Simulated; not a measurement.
# How much do the gradients of In2Si2O7 depend on the method?

Cell: a structure deposited in the COD, ions relaxed with PBE at fixed cell.

Space group Fd-3m:1 (No. 227); a = 9.4130 Å.

```csv
site,Wyckoff,site symmetry,x,y,z
In,16c,.-3m,0.6250,0.6250,0.1250
Si,16d,.-3m,0.1250,0.1250,0.6250
O9,8a,-43m,0.7500,0.7500,0.2500
O11,48f,2.mm,0.0537,0.2500,0.7500
```

One atom of each set is listed; the run and its k-mesh use a cell of 22 atoms with edges of 6.66, 6.66, 6.66 Å.

First run. The numbers come from a DFT calculation (PBE, plane waves and PAW, scalar-relativistic, 420 eV cutoff, Γ-centred 5×5×5 k-points, Fermi–Dirac smearing 0.02 eV).

| site | V_zz (10²¹ V/m²) | η |
| --- | --- | --- |
| In | -14.26 | 0.00 |
| Si | -0.032 | 0.00 |
| O11 | 5.29 | 0.95 |

Second run. The same atoms and settings, except that the functional is r2SCAN and the cutoff is 500 eV.

Q: Given the first result, estimate the second.

A: 

```tsv
site	V_zz	η	change of V_zz
In	-14.43	0.00	-0.17
Si	-0.031	0.00	0.00
O11	5.31	0.95	+0.02
```

The largest change of V_zz is on In, from -14.26 to -14.43. In per cent, |V_zz| changes by +1 on In, 0 on O (all sites that start above 0.5). Sites without a gradient aren't listed.

Without spin–orbit coupling (the program notes it for In) the gradients can shift by some per cent, and by up to a factor of two, as the program warns.
For the first run: At this cell the PBE pressure is 10 GPa, so with PBE the cell would grow if it were relaxed.

Run times: of two timed runs behind this (inputs of 22 atoms), the shorter took 29 s of wall time and the longer 39 s, on one thread of Intel Xeon Platinum 8488C (Sapphire Rapids). Launch command: `dft run input.yaml --threads 1 --pin off --max-ram 2560MiB --backend cpu --events-out ev --progress --plain --runs-dir out`. The hosts were shared with other jobs. The program was a development build.
